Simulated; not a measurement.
Crystal: Ti.

```
CELL_PARAMETERS angstrom
-1.52337 1.52337 1.52337
1.52337 -1.52337 1.52337
1.52337 1.52337 -1.52337
ATOMIC_POSITIONS crystal
Ti 0.00000 0.00000 0.00000
```

This isn't the form of Ti at room conditions, which is hcp.

The cell isn't the ideal one: volume scaled by 0.8.

- Program: an electronic-structure code
- Task: relaxation of cell and atoms
- Functional: PBEsol0
- Potentials or basis: built-in PAW
- Cutoff: 420 eV (not typed: the program's choice for these potentials)
- k mesh: 6 × 6 × 6
- Occupations: methfessel-paxton, width 0.2 eV
- Spin: no spin polarisation

At the start: volume 14.14 Å³/atom.

Question: Where does the relaxation end?

Answer: It ends after 8 steps and the volume is 16.88 Å³/atom (+19.3 %); space group Im-3m (No. 229, to 0.05 Å).

Step by step:
| step | energy change (eV) | largest force (eV/Å) | volume (Å³) |
| --- | --- | --- | --- |
| 1 | 0.0000 | 0.0000 | 14.14 |
| 2 | -0.1680 | 0.0000 | 16.31 |
| 3 | -0.1910 | 0.0000 | 16.65 |
| 4 | -0.1920 | 0.0000 | 16.86 |
| 5 | -0.1920 | 0.0000 | 16.85 |
| 6 | -0.1935 | 0.0000 | 16.85 |
| 7 | -0.1935 | 0.0000 | 16.88 |
| 8 | -0.1935 | 0.0000 | 16.88 |

Final structure:
```cif
data_structure
_symmetry_space_group_name_H-M 'P 1'
_symmetry_Int_Tables_number 1
_cell_length_a 2.7987
_cell_length_b 2.7987
_cell_length_c 2.7987
_cell_angle_alpha 109.471
_cell_angle_beta 109.471
_cell_angle_gamma 109.471
_cell_volume 16.88
loop_
_atom_site_label
_atom_site_type_symbol
_atom_site_fract_x
_atom_site_fract_y
_atom_site_fract_z
_atom_site_occupancy
Ti1 Ti 0.00000 0.00000 0.00000 1
```

Caveat: the k mesh is coarse (spacing up to 0.49 Å⁻¹), so the values aren't converged, least of all with exact exchange; the volume moved by over 15 %; the plane-wave basis is chosen anew once the cell has moved, so the energies of steps on either side of that aren't comparable; the PAW data sets come from PBE, with cores solved anew for the run's functional, which leaves a small shift of forces and pressure.

Run time: the PBEsol0 cell relaxation behind this needed 2.1 min on 2 threads of AMD EPYC (Zen 3), with a peak memory of 0.6 GiB. Launch command: `dft run input.yaml --threads 2 --pin off --max-ram 5632MiB --backend cpu --events-out ev --progress --plain --runs-dir out`. The host was shared, so the time is rough. The program was a development build.
